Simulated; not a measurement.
# AlP: the cost of one run

Computed with an electronic-structure code (DFT PBEsol, scalar-relativistic, plane waves, PAW, unless a step's input says otherwise).

The COD entry's cell or inner coordinates are ideal or old and differ from later refinements, so a difference from it is no clean test against experiment.

40 further runs of the same task are left out: 40 set aside as unsound or not needed.

## Step 1: The structure to begin with

The structure is cubic, space group F-43m (No. 216). The conventional cell has a = 5.451 Å, b = 5.451 Å, c = 5.451 Å, α = 90.00°, β = 90.00°, γ = 90.00°. Al (site symmetry -43m) has 4 P at 2.36 Å as nearest neighbours. Around P (site symmetry -43m) lie 4 Al at 2.36 Å.

Coordinates:

```xyz
2
Lattice="0.0000 2.7255 2.7255 2.7255 0.0000 2.7255 2.7255 2.7255 0.0000" Properties=species:S:1:pos:R:3 pbc="T T T"
Al    0.0000    0.0000    0.0000
P     4.0882    4.0882    4.0882
```

Source of the structure: the Crystallography Open Database.

## Step 5: Setting up the map

The energy is mapped over volume and the cell's shape.

- volume per atom: 9 values from 18.00 to 22.92 Å³
- c/a of the conventional cell: 9 values from 0.923 to 1.083

Nothing else is relaxed (symmetry fixes all fractional coordinates). Energies count from the relaxed crystal. Points are written as (first, second).

(The set-up runs are not shown.)

## Step 6: The run at (20.46 Å³, 0.923)

Input file input.yaml:

```yaml
crystal:
  lattice:
    - [0.0, 2.5928308941, 2.8091342297]
    - [2.8091342297, 0.0, 2.8091342297]
    - [2.8091342297, 2.5928308941, 0.0]
  atoms:
    - { symbol: Al, position: [0.0, 0.0, 0.0] }
    - { symbol: P, position: [0.75, 0.75, 0.75] }
basis:
  ecutwfc: 420
kpoints:
  mp_grid: { grid: [10, 10, 10] }
hamiltonian:
  xc: pbesol
  pseudopotentials: { kind: paw, paw: { folder: soft_1 } }
scf:
  occupations: { method: gaussian, width: 0.05 }
output:
  forces: true
  stress: true
  eigenvalues: true
```

The run is started by

```sh
> dft run input.yaml --threads 1 --pin off --max-ram 2048MiB --backend cpu --events-out ev --progress --plain --runs-dir out
```

What time and memory should one allow on 1 thread of AMD EPYC 7R43 (Zen 3), shared host?

About 2.5 s, with a peak of 0.38 GiB.
